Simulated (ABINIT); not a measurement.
# TiSeS (P3m1) in ABINIT: further runs

The runs below take TiSeS through single point, with PBEsol, LDA.

Everything below comes from runs of ABINIT 10.8.3 (patched build). Logs are shortened: lines on timing, memory, paths and dates and some standing lists are left out, and cuts for length are marked. The log counts tension as positive stress, the text compression.

### Step 1. Starting point

The structure is trigonal, space group P3m1 (No. 156). Conventional cell: a = 3.488 Å, b = 3.488 Å, c = 6.182 Å, α = 90.00°, β = 90.00°, γ = 120.00°. Se (site symmetry 3m) is surrounded by 3 Ti at 2.57 Å. Ti (site symmetry 3m) is surrounded by 3 S at 2.41 Å and 3 Se at 2.57 Å. S (site symmetry 3m) has 3 Ti at 2.41 Å as nearest neighbours.

The cell comes from a database or a generator and needn't be the stable form of this composition.

### Step 2. Single point, PBEsol

Input file run.abi:

```
# Pseudopotentials
pp_dirpath "./"
pseudos "Se.upf, Ti.upf, S.upf"

# Structure
acell 3*1.0 Angstrom
rprim
     3.4882679803     0.0000000000     0.0000000000
    -1.7441339901     3.0209286861     0.0000000000
     0.0000000000     0.0000000000     6.1818937500
ntypat 3
znucl 34 22 16
natom 3
typat 1 2 3
xred
     0.6666666667     0.3333333333     0.2432106800
     0.3333333333     0.6666666667     0.9859768000
     0.0000000000     0.0000000000     0.7708135100

# Plane-wave basis
ecut 39.0

# k points
kptopt 1
ngkpt 7 7 4
nshiftk 1
shiftk 0.0 0.0 0.0

# Exchange and correlation
ixc -116133

# Bands and occupations
nband 21
occopt 3
tsmear 0.00183747

# SCF cycle
nstep 100
tolvrs 1.0e-10

# Output
iomode 3
prtwf 0
prtden 0
prteig 0
prtebands 0
enunit 1
```

Potentials or basis: PseudoDojo NC SR PBEsol v0.4.1 standard.

The run is started by

```
$ mpirun --bind-to none -np 4 abinit run.abi > log 2>&1
```

run.abo:

```text
.Version 10.8.3 of ABINIT
 Symmetries : space group P3 m 1 (#156); Bravais hP (primitive hexag.)
================================================================================
 Values of the parameters that define the memory need of the present run
     intxc =       0    ionmov =       0      iscf =       7    lmnmax =       6
     lnmax =       6     mgfft =      72  mpssoang =       3    mqgrid =    3285
     natom =       3  nloc_mem =       1    nspden =       1   nspinor =       1
    nsppol =       1      nsym =       6    n1xccc =    2501    ntypat =       3
    occopt =       3   xclevel =       2
       mpw =        5145          nfft =      115200          nkpt =          28
================================================================================
================================================================================

--------------------------------------------------------------------------------
------------- Echo of variables that govern the present computation ------------
--------------------------------------------------------------------------------
 -outvars: echo values of preprocessed input variables --------
            acell      1.8897261259E+00  1.8897261259E+00  1.8897261259E+00 Bohr
              amu      7.89600000E+01  4.78800000E+01  3.20660000E+01
             ecut      3.90000000E+01 Hartree
           enunit           1
              ixc     -116133
         kptrlatt        7    0    0      0    7    0      0    0    4
          kptrlen      4.61430980E+01
            natom           3
            nband          21
            ngfft          40      40      72
             nkpt          28
            nstep         100
             nsym           6
           ntypat           3
           occopt           3
           prtden           0
        prtebands           0
           prteig           0
            prtwf           0
            rprim      3.4882679803E+00  0.0000000000E+00  0.0000000000E+00
                      -1.7441339901E+00  3.0209286861E+00  0.0000000000E+00
                       0.0000000000E+00  0.0000000000E+00  6.1818937500E+00
          spgroup         156
           tolvrs      1.00000000E-10
           tsmear      1.83747000E-03 Hartree
            typat      1  2  3
           xangst      1.7441339903E+00  1.0069762286E+00  1.5035025826E+00
                       2.0774673980E-10  2.0139524573E+00  6.0952038176E+00
                       1.7441334890E-10 -1.0069751940E-10  4.7650872199E+00
            xcart      3.2959355686E+00  1.9029092874E+00  2.8412081108E+00
                       3.9258444178E-10  3.8058185749E+00  1.1518265897E+01
                       3.2959346212E-10 -1.9029073323E-10  9.0047098116E+00
             xred      6.6666666670E-01  3.3333333330E-01  2.4321068000E-01
                       3.3333333337E-01  6.6666666663E-01  9.8597680000E-01
                       3.3333336091E-11 -3.3333299084E-11  7.7081351000E-01
            znucl       34.00000   22.00000   16.00000

================================================================================

 chkinp: Checking input parameters for consistency.

================================================================================
== DATASET  1 ==================================================================

--- !DatasetInfo
iteration_state: {dtset: 1, }
dimensions: {natom: 3, nkpt: 28, mband: 21, nsppol: 1, nspinor: 1, nspden: 1, mpw: 5145, }
cutoff_energies: {ecut:  39.0, pawecutdg:  -1.0, }
electrons: {nelect:   3.40000000E+01, charge:   0.00000000E+00, occopt:   3.00000000E+00, tsmear:   1.83747000E-03, }
meta: {optdriver: 0, ionmov: 0, optcell: 0, iscf: 7, paral_kgb: 0, }
...

 Real(R)+Recip(G) space primitive vectors, cartesian coordinates (Bohr,Bohr^-1):
 R(1)=  6.5918711  0.0000000  0.0000000  G(1)=  0.1517020  0.0875852  0.0000000
 R(2)= -3.2959356  5.7087279  0.0000000  G(2)=  0.0000000  0.1751704  0.0000000
 R(3)=  0.0000000  0.0000000 11.6820861  G(3)=  0.0000000  0.0000000  0.0856011
 Unit cell volume ucvol=  4.3961090E+02 bohr^3
 Angles (23,13,12)=  9.00000000E+01  9.00000000E+01  1.20000000E+02 degrees

 getcut: wavevector=  0.0000  0.0000  0.0000  ngfft=  40  40  72
         ecut(hartree)=     39.000   => boxcut(ratio)=   2.15851

--- Pseudopotential description ------------------------------------------------
- pspini: atom type   1  psp file is ./Se.upf
12 -116133 2 -1 1198                          pspcod,pspxc,lmax,lloc,mmax
     nproj     2     2     2

- pspini: atom type   2  psp file is ./Ti.upf
12 -116133 2 -1 1586                          pspcod,pspxc,lmax,lloc,mmax
     nproj     2     2     2

- pspini: atom type   3  psp file is ./S.upf
12 -116133 2 -1 1146                          pspcod,pspxc,lmax,lloc,mmax
     nproj     2     2     2

   1.79065172E+03                                ecore*ucvol(ha*bohr**3)
--------------------------------------------------------------------------------

================================================================================

--- !BeginCycle
iteration_state: {dtset: 1, }
solver: {iscf: 7, nstep: 100, nline: 4, wfoptalg: 0, }
tolerances: {tolvrs: 1.00E-10, }
...

     iter   Etot(hartree)      deltaE(h)  residm     vres2
 ETOT  1  -190.47595653524    -1.905E+02 2.213E+00 8.423E+02
 ETOT  2  -186.97538950075     3.501E+00 1.482E-01 4.536E+04
 ETOT  3  -191.54572731236    -4.570E+00 1.990E-02 1.628E+02
 ETOT  4  -191.55910148504    -1.337E-02 1.620E-02 7.144E+01
 ETOT  5  -191.56280969472    -3.708E-03 3.161E-03 5.327E+00
 ETOT  6  -191.56349910966    -6.894E-04 5.472E-03 1.364E+00
 ETOT  7  -191.56359250574    -9.340E-05 1.142E-03 3.369E-02
 ETOT  8  -191.56360060699    -8.101E-06 1.933E-03 6.486E-03
 ETOT  9  -191.56360209058    -1.484E-06 1.259E-03 8.570E-03
 ETOT 10  -191.56360273839    -6.478E-07 1.444E-03 1.703E-03
 ETOT 11  -191.56360298367    -2.453E-07 1.212E-03 3.655E-05
 ETOT 12  -191.56360300042    -1.675E-08 1.286E-03 5.231E-06
 ETOT 13  -191.56360300501    -4.597E-09 1.011E-03 6.029E-07
 ETOT 14  -191.56360300638    -1.368E-09 9.933E-04 3.502E-08
 ETOT 15  -191.56360300680    -4.219E-10 7.466E-04 3.353E-08
 ETOT 16  -191.56360300695    -1.445E-10 6.861E-04 1.496E-10
 ETOT 17  -191.56360300699    -4.616E-11 5.016E-04 4.942E-10
 ETOT 18  -191.56360300700    -7.617E-12 4.361E-04 5.499E-12

 At SCF step   18       vres2   =  5.50E-12 < tolvrs=  1.00E-10 =>converged.

 Cartesian components of stress tensor (hartree/bohr^3)
  sigma(1 1)=  1.34213572E-04  sigma(3 2)=  0.00000000E+00
  sigma(2 2)=  1.34213572E-04  sigma(3 1)=  0.00000000E+00
  sigma(3 3)=  4.15145465E-05  sigma(2 1)= -1.55578655E-13

--- !ResultsGS
iteration_state: {dtset: 1, }
comment   : Summary of ground state results
lattice_vectors:
- [  6.5918711,   0.0000000,   0.0000000, ]
- [ -3.2959356,   5.7087279,   0.0000000, ]
- [  0.0000000,   0.0000000,  11.6820861, ]
lattice_lengths: [   6.59187,    6.59187,   11.68209, ]
lattice_angles: [ 90.000,  90.000, 120.000, ] # degrees, (23, 13, 12)
lattice_volume:   4.3961090E+02
convergence: {deltae: -7.617E-12, res2:  5.499E-12, residm:  4.361E-04, diffor: null, }
etotal    :  -1.91563603E+02
entropy   :   0.00000000E+00
fermie    :   1.78332105E-01
cartesian_stress_tensor: # hartree/bohr^3
- [  1.34213572E-04,  -1.55578655E-13,   0.00000000E+00, ]
- [ -1.55578655E-13,   1.34213572E-04,   0.00000000E+00, ]
- [  0.00000000E+00,   0.00000000E+00,   4.15145465E-05, ]
pressure_GPa:  -3.0396E+00
xred      :
- [  6.6667E-01,   3.3333E-01,   2.4321E-01, Se]
- [  3.3333E-01,   6.6667E-01,   9.8598E-01, Ti]
- [  3.3333E-11,  -3.3333E-11,   7.7081E-01,  S]
cartesian_forces: # hartree/bohr
- [ -2.72319768E-28,  -3.14447782E-29,   1.15950482E-03, ]
- [  1.36159884E-28,   1.57223891E-29,  -3.14515450E-03, ]
- [  1.36159884E-28,   1.57223891E-29,   1.98564967E-03, ]
force_length_stats: {min:   1.15950482E-03, max:   3.14515450E-03, mean:   2.09676966E-03, }
...

 Integrated electronic density in atomic spheres:
 ------------------------------------------------
 Atom  Sphere_radius  Integrated_density
    1        2.00000         13.24396812
    2        2.00000          9.43585380
    3        2.00000          3.90623849
================================================================================

 ----iterations are completed or convergence reached----

 Mean square residual over all n,k,spin=   34.147E-07; max=  43.605E-05
 reduced coordinates (array xred) for    3 atoms
       0.666666666700      0.333333333300      0.243210680000
       0.333333333367      0.666666666633      0.985976800000
       0.000000000033     -0.000000000033      0.770813510000
 rms dE/dt=  1.5171E-02; max dE/dt=  3.6739E-02; dE/dt below (all hartree)
    1       0.000000000000     -0.000000000000     -0.013548021634
    2       0.000000000000      0.000000000000      0.036739379288
    3       0.000000000000      0.000000000000     -0.023199116891

 cartesian coordinates (angstrom) at end:
    1      1.74413399034108     1.00697622859930     1.50350258262525
    2      0.00000000020775     2.01395245729930     6.09520381756500
    3      0.00000000017441    -0.00000000010070     4.76508721988456

 cartesian forces (hartree/bohr) at end:
    1     -0.00000000000000    -0.00000000000000     0.00115950482425
    2      0.00000000000000     0.00000000000000    -0.00314515449557
    3      0.00000000000000     0.00000000000000     0.00198564967131
 frms,max,avg= 1.2986854E-03 3.1451545E-03   0.000E+00  0.000E+00  2.214E-07 h/b

 cartesian forces (eV/Angstrom) at end:
    1     -0.00000000000000    -0.00000000000000     0.05962413535222
    2      0.00000000000000     0.00000000000000    -0.16173034680416
    3      0.00000000000000     0.00000000000000     0.10210621145194
 frms,max,avg= 6.6781086E-02 1.6173035E-01   0.000E+00  0.000E+00  1.138E-05 e/A
 length scales=  1.889726125908  1.889726125908  1.889726125908 bohr
              =  1.000000000000  1.000000000000  1.000000000000 angstroms
 Fermi (or HOMO) energy (eV) =   4.85266   Average Vxc (eV)= -10.17648
 Eigenvalues (   eV  ) for nkpt=  28  k points:
 kpt#   1, nband= 21, wtk=  0.00510, kpt=  0.0000  0.0000  0.0000 (reduced coord)
 -52.59812  -42.46198  -42.46198  -42.42114  -42.42114  -42.40180  -28.93628  -28.91538
 -28.91538   -8.97513   -7.60636   -0.31500    2.05317    2.05317    4.35683    5.13645
   5.13645    5.22766    5.22766    5.71573    8.33481
 prteigrs : prtvol=0 or 1, do not print more k-points.

--- !EnergyTerms
iteration_state     : {dtset: 1, }
comment             : Components of total free energy in Hartree
kinetic             :  1.05396654957484E+02
hartree             :  6.51261762285340E+01
xc                  : -3.57399064780048E+01
Ewald energy        : -9.82947367085109E+01
psp_core            :  4.07326504198212E+00
local_psp           : -1.81706187129719E+02
non_local_psp       : -5.04186140517118E+01
internal            : -1.91563348139946E+02
'-kT*entropy'       : -2.54867056312688E-04
total_energy        : -1.91563603007002E+02
total_energy_eV     : -5.21271119209530E+03
band_energy         : -2.60979324414024E+01
...

 Cartesian components of stress tensor (hartree/bohr^3)
  sigma(1 1)=  1.34213572E-04  sigma(3 2)=  0.00000000E+00
  sigma(2 2)=  1.34213572E-04  sigma(3 1)=  0.00000000E+00
  sigma(3 3)=  4.15145465E-05  sigma(2 1)= -1.55578655E-13

-Cartesian components of stress tensor (GPa)         [Pressure= -3.0396E+00 GPa]
- sigma(1 1)=  3.94869962E+00  sigma(3 2)=  0.00000000E+00
- sigma(2 2)=  3.94869962E+00  sigma(3 1)=  0.00000000E+00
- sigma(3 3)=  1.22140013E+00  sigma(2 1)= -4.57728206E-09

== END DATASET(S) ==============================================================
================================================================================

 -outvars: echo values of variables after computation  --------
            acell      1.8897261259E+00  1.8897261259E+00  1.8897261259E+00 Bohr
           etotal     -1.9156360301E+02
            fcart     -2.7231976752E-28 -3.1444778213E-29  1.1595048243E-03
                       1.3615988376E-28  1.5722389106E-29 -3.1451544956E-03
                       1.3615988376E-28  1.5722389106E-29  1.9856496713E-03
            rprim      3.4882679803E+00  0.0000000000E+00  0.0000000000E+00
                      -1.7441339901E+00  3.0209286861E+00  0.0000000000E+00
                       0.0000000000E+00  0.0000000000E+00  6.1818937500E+00
           strten      1.3421357196E-04  1.3421357225E-04  4.1514546456E-05
                       0.0000000000E+00  0.0000000000E+00 -1.5557865508E-13
           xangst      1.7441339903E+00  1.0069762286E+00  1.5035025826E+00
                       2.0774673980E-10  2.0139524573E+00  6.0952038176E+00
                       1.7441334890E-10 -1.0069751940E-10  4.7650872199E+00
             xred      6.6666666670E-01  3.3333333330E-01  2.4321068000E-01
                       3.3333333337E-01  6.6666666663E-01  9.8597680000E-01
                       3.3333336091E-11 -3.3333299084E-11  7.7081351000E-01
 Calculation completed.
```

Wall time 79 s (4 MPI ranks of Intel Xeon Platinum 8488C (Sapphire Rapids), shared host); peak memory 0.4 GiB.

What came out:

```yaml
Free_energy: -5212.7112 eV
Pressure: -3.0 GPa
Largest_force: 0.162 eV/Å
Band_gap_on_the_k_mesh: none (metal or under the smearing width)
Valence_electrons_inside_the_program's_atomic_spheres: Se 13.24; Ti 9.44; S 3.91
```

Forces in eV/Å, atoms in the order of the input:
```
Se   0.000  0.000  0.060
Ti   0.000  0.000 -0.162
S    0.000  0.000  0.102
```

Levels at points of the mesh, in eV from the Fermi level:
| k point | band 13 | band 14 | band 15 | band 16 | band 17 | band 18 | band 19 | band 20 | band 21 |
| --- | --- | --- | --- | --- | --- | --- | --- | --- | --- |
| (0.00, 0.00, 0.00) | -2.80 | -2.80 | -0.50 | 0.28 | 0.28 | 0.38 | 0.38 | 0.86 | 3.48 |
| (0.00, 0.00, 0.50) | -2.78 | -2.78 | -2.31 | 0.19 | 0.19 | 0.37 | 0.37 | 1.26 | 3.64 |

Caveat: this functional lacks dispersion, which binds the layers, so the pressure and a relaxed spacing across them are unreliable.

### Step 3. Single point, LDA

Input file run.abi:

```
pp_dirpath "./"
pseudos "Se.hgh, Ti.hgh, S.hgh"

acell 3*1.0 Angstrom
rprim
     3.4882679803     0.0000000000     0.0000000000
    -1.7441339901     3.0209286861     0.0000000000
     0.0000000000     0.0000000000     6.1818937500
ntypat 3
znucl 34 22 16
natom 3
typat 1 2 3
xred
     0.6666666667     0.3333333333     0.2432106800
     0.3333333333     0.6666666667     0.9859768000
     0.0000000000     0.0000000000     0.7708135100

ecut 870.764360 eV

kptopt 1
ngkpt 7 7 4
nshiftk 1
shiftk 0.0 0.0 0.0

ixc 7

nband 12
occopt 3
tsmear 0.00183747

nstep 100
tolvrs 1.0e-10

iomode 3
prtwf 0
prteig 0
prtebands 0
enunit 1
prtvol 2
prtden 1
prtvha 1
prtvclmb 1
prtpot 1
prtelf 1
```

Potentials or basis: HGH LDA.

The run is started by

```
$ abinit run.abi > log 2>&1
```

run.abo:

```text
.Version 10.8.3 of ABINIT
 Symmetries : space group P3 m 1 (#156); Bravais hP (primitive hexag.)
================================================================================
 Values of the parameters that define the memory need of the present run
     intxc =       0    ionmov =       0      iscf =       7    lmnmax =       6
     lnmax =       6     mgfft =      60  mpssoang =       3    mqgrid =    3001
     natom =       3  nloc_mem =       1    nspden =       1   nspinor =       1
    nsppol =       1      nsym =       6    n1xccc =       0    ntypat =       3
    occopt =       3   xclevel =       1
       mpw =        3834          nfft =       77760          nkpt =          28
================================================================================
================================================================================

--------------------------------------------------------------------------------
------------- Echo of variables that govern the present computation ------------
[... 419 lines left out ...]

== END DATASET(S) ==============================================================
================================================================================

 -outvars: echo values of variables after computation  --------
            acell      1.8897261259E+00  1.8897261259E+00  1.8897261259E+00 Bohr
           etotal     -2.3431379694E+01
            fcart      2.7231976752E-29 -2.3583583663E-28 -5.2349520394E-03
                       1.4977587214E-28  1.1791791831E-28 -1.3956883788E-03
                      -1.7700784889E-28  1.1791791832E-28  6.6306404183E-03
            rprim      3.4882679803E+00  0.0000000000E+00  0.0000000000E+00
                      -1.7441339901E+00  3.0209286861E+00  0.0000000000E+00
                       0.0000000000E+00  0.0000000000E+00  6.1818937500E+00
           strten      2.4221515402E-04  2.4221515409E-04  1.6409773603E-04
                       0.0000000000E+00  0.0000000000E+00 -3.3931255800E-14
           xangst      1.7441339903E+00  1.0069762286E+00  1.5035025826E+00
                       2.0774673980E-10  2.0139524573E+00  6.0952038176E+00
                       1.7441334890E-10 -1.0069751940E-10  4.7650872199E+00
             xred      6.6666666670E-01  3.3333333330E-01  2.4321068000E-01
                       3.3333333337E-01  6.6666666663E-01  9.8597680000E-01
                       3.3333336091E-11 -3.3333299084E-11  7.7081351000E-01
 Calculation completed.
```

It took 52 s on 1 thread of Arm Neoverse V1, shared host; peak memory 0.08 GiB.

What came out:

| Quantity | Value |
| --- | --- |
| Free energy | -637.6003 eV |
| Largest force | 0.341 eV/Å |
| Band gap on the k mesh | none (metal or under the smearing width) |
| Valence electrons inside the program's atomic spheres | Se 3.28; Ti 1.72; S 3.91 |

Forces in eV/Å, atoms in the order of the input:
```
Se   0.000  0.000 -0.269
Ti   0.000  0.000 -0.072
S    0.000  0.000  0.341
```

Caveat: the cutoff is too short for stress, so the log's stress isn't used; HGH potentials are hard and often keep d shells in the core, so these values are rough.
